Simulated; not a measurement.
## FeBr2 (P-3m1)

Level of theory: LDA+U, U_eff = 4.0 eV (Dudarev form) on Fe d, fully localised double counting, collinear spin, scalar-relativistic, 420 eV, PAW set soft_2 (made for PBE), 6×6×3 mesh, Gaussian smearing of 0.05 eV; plane-wave PAW code unnamed.

```xyz
3
Lattice="3.7720 0.0000 0.0000 -1.8860 3.2666 0.0000 0.0000 0.0000 6.2230" Properties=species:S:1:pos:R:3 pbc="T T T"
Fe    0.0000    0.0000    0.0000
Br    0.0000    2.1778    1.5558
Br    1.8860    1.0889    4.6673
```

The structure is that of a cell as deposited in COD, unrelaxed.

Cell and atoms stay fixed. Atoms count from 1 in the text and from 0 in parts of the program's output.

Two runs on this cell converged from different starts. The ends of their outputs, energies left out (λ are the eigenvalues of a shell's occupation matrix):

Run A:

```
Magnetization: 4.0000 μB (17.0000 up, 13.0000 down)
Absolute magnetization: 4.0021 μB (∫|ρ↑−ρ↓|, with the PAW one-centre terms)
Per-site moments (μB) at R_I (Å): [(3.60362, 1.10401), (0.09576, 1.10401), (0.09576, 1.10401)]
Fermi energy:    5.399247 eV
--- Forces (eV/Å), atoms counted from 1 ---
  atom   1  Fe     0.00000000     0.00000000     0.00000000
  atom   2  Br     0.01739998    -0.01004588    -0.71087206
  atom   3  Br    -0.01739998     0.01004588     0.71087206
--- Stress (GPa, compression-positive) ---
       -3.768510      -0.358997       0.134257
       -0.358997      -4.183044      -0.077513
        0.134293      -0.077534      -4.805832
  P = ⅓ Tr σ = -4.2525 GPa (-42.525 kbar)
--- Löwdin populations: 3 sites ---
  site symbol       q [e]    m [muB]
     0     Fe     14.9766     3.6748
     1     Br      7.4211     0.1560
     2     Br      7.4211     0.1560
--- Occupation matrices: 1 shell (run DFT+U table (all-electron-ortho-atomic); ε = 9.36e-4) ---
  Fe0 d_3D up     Tr n = 4.9914  λ = 0.997 0.998 0.998 0.999 0.999
  Fe0 d_3D dn     Tr n = 1.3250  λ = 0.026 0.027 0.132 0.154 0.987
```

Run B:

```
Magnetization: 4.0000 μB (17.0000 up, 13.0000 down)
Absolute magnetization: 4.0063 μB (∫|ρ↑−ρ↓|, with the PAW one-centre terms)
Per-site moments (μB) at R_I (Å): [(3.57504, 1.10401), (0.11878, 1.10401), (0.11878, 1.10401)]
--- Magnetisation constraints (ε_frz = 1.0e-4 eV) ---
  site  kind          target   achieved (μB)  |Δ|max (μB)  g (eV/μB)  λ_eff  esc  ok  flags
  cell  total_moment  +2.0000  +4.0000        2.00e0       +0.00e0    0.000  0    —   released
Entropy (-TS):   -0.008767 eV (-2.922 meV/atom)
Fermi energy:    5.179649 eV
--- Forces (eV/Å), atoms counted from 1 ---
  atom   1  Fe     0.00000000     0.00000000     0.00000000
  atom   2  Br     0.00000000     0.00000000    -0.79858461
  atom   3  Br     0.00000000     0.00000000     0.79858461
--- Stress (GPa, compression-positive) ---
       -4.813609       0.000000       0.000000
        0.000000      -4.813609       0.000000
        0.000000       0.000000      -5.434305
  P = ⅓ Tr σ = -5.0205 GPa (-50.205 kbar)
--- Löwdin populations: 3 sites ---
  site symbol       q [e]    m [muB]
     0     Fe     15.0191     3.6229
     1     Br      7.3982     0.1873
     2     Br      7.3982     0.1873
--- Occupation matrices: 1 shell (run DFT+U table (all-electron-ortho-atomic); ε = 1.08e-2) ---
  Fe0 d_3D up     Tr n = 4.9917  λ = 0.998 0.998 0.999 0.999 0.999
  Fe0 d_3D dn     Tr n = 1.3717  λ = 0.031 0.115 0.115 0.555 0.555
```

Question: Which run lies higher in energy, by how much, and why?

Answer: Run B, by 223.3 meV/atom. Run B has no gap on the mesh (a metal), yet a whole-number cell moment of 4 μB, as a half-metal would have; run A has 6 d electrons in filled orbitals, 4 of them unpaired, the high-spin filling, a gap of 1.97 eV and a whole-number cell moment of 4 μB, as a collinear insulator must have. Run B kept 12 symmetry operations, run A 4. Run B spreads its shell electrons over partly filled bands where run A fills whole orbitals. With J = 0 the Hubbard energy is (U/2) Σ λ(1 − λ), a penalty on fractional natural occupations. The sums Σ λ(1 − λ) over the cell's shells are 0.32 for run A and 0.74 for run B, which at U/2 = 2.00 eV give 0.63 and 1.47 eV per cell. Of the difference of 0.67 eV per cell, the Hubbard term gives 0.84 eV and all other terms -0.17 eV, so the Hubbard term alone decides the order: the other terms favour run B. The other terms are taken on each state's own density, so they aren't the result of a run without U.

With one Fe ion in the cell, Fe moments can't oppose each other.

In the lower state the fixed cell carries a pressure of -4.3 GPa and forces up to 0.71 eV/Å; relaxing would change energies and could change the order of close states.

Run B started from: total moment held at first, then free, 2.00 μB per cell, moments Fe1 2.00 μB. Run A started from: ferromagnetic start, free, default search, moments Fe1 4.00 μB. At this level the cell was started in 11 ways. Run A holds the lowest state found for this cell, which doesn't make it the ground state. For metallic states the mesh is coarse, so energy differences carry some meV/atom. The value of U was drawn from a range and not derived for this compound; another value can change gaps, moments and the order of states. Gaps are Kohn–Sham gaps over the k-mesh alone and may be smaller between its points.

Time and hardware: 11 timed runs behind this (inputs of 3 atoms) needed 2 to 64 s of wall time each (median 7.7 s), on 2 threads of Arm Neoverse V1. Launch command: `dft run input.yaml --threads 2 --pin off --max-ram 3072MiB --backend cpu --events-out ev --progress --plain --runs-dir out`. The hosts were shared, and the program was a development build.
